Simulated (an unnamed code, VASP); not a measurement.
# MoSe2 in VASP and in the unnamed code

File INCAR:

```
  PREC = Accurate
  ENCUT = 520
  EDIFF = 1E-6
  ISMEAR = 0
  SIGMA = 0.02
  LREAL = False
  LASPH = True
  NELM = 100
  ALGO = Fast
  ISIF = 2
  LWAVE = False
  LCHARG = False
  LDIPOL = True
  IDIPOL = 3
  DIPOL = 0.5 0.5 0.500
  GGA = PE
  IVDW = 12
  NBANDS = 35
```

File KPOINTS:

```
Automatic mesh
0
Gamma
  9 9 1
```

File POSCAR:

```
MoSe2
1.0
    3.2798720100      0.0000000000      0.0000000000
   -1.6399360050      2.8404524818      0.0000000000
    0.0000000000      0.0000000000     45.4285603778
Se Mo
4 2
Direct
    0.3333333333      0.6666666667      0.3929807416
    0.3333333333      0.6666666667      0.4667051300
    0.6666666667      0.3333333333      0.5332948700
    0.6666666667      0.3333333333      0.6070192584
    0.6666666667      0.3333333333      0.4298468093
    0.3333333333      0.6666666667      0.5701531907
```

Input for the unnamed code:

```yaml
crystal:
  lattice:
    - [3.27987201, 0.0, 0.0]
    - [-1.639936005, 2.8404524818, 0.0]
    - [0.0, 0.0, 45.4285603778]
  atoms:
    - { symbol: Se, position: [0.3333333333, 0.6666666667, 0.3929807416] }
    - { symbol: Mo, position: [0.6666666667, 0.3333333333, 0.4298468093] }
    - { symbol: Se, position: [0.3333333333, 0.6666666667, 0.46670513] }
    - { symbol: Se, position: [0.6666666667, 0.3333333333, 0.53329487] }
    - { symbol: Mo, position: [0.3333333333, 0.6666666667, 0.5701531907] }
    - { symbol: Se, position: [0.6666666667, 0.3333333333, 0.6070192584] }
  periodic: [true, true, false]
basis:
  ecutwfc: 420
kpoints:
  mp_grid: { grid: [9, 9, 1] }
  band_path: { path: [VBM, CBM], npoints: 2 }
hamiltonian:
  xc: pbe
  dispersion: d3bj
scf:
  occupations: { method: gaussian, width: 0.02 }
output:
  forces: true
  stress: true
  eigenvalues: true
```

Alike in both runs: task single point; functional PBE; dispersion D3(BJ); k mesh 9 × 9 × 1; occupations gaussian, width 0.02 eV; no spin polarisation.

|  | VASP | unnamed code |
| --- | --- | --- |
| version | VASP 6.6.1 | unnamed code |
| potentials or method | VASP PAW PBE potentials, release 64 (Se, Mo_sv) | scalar-relativistic, plane waves, PAW |
| plane-wave cutoff (eV) | 520 | 420 |
| valence electrons in the cell | 52 | 92 |

```csv
,VASP,unnamed code,unnamed code less VASP
gap on the k mesh at the Fermi level (eV),1.18,1.19,+0.003
least direct gap on the mesh (eV),1.51,1.51,-0.001
rms of the force components (eV/Å),0.017,0.000,-0.0170
```

With one functional, cell and mesh, what is left measures potentials, basis and numerics. The two sets of potentials don't hold the same shells in valence.
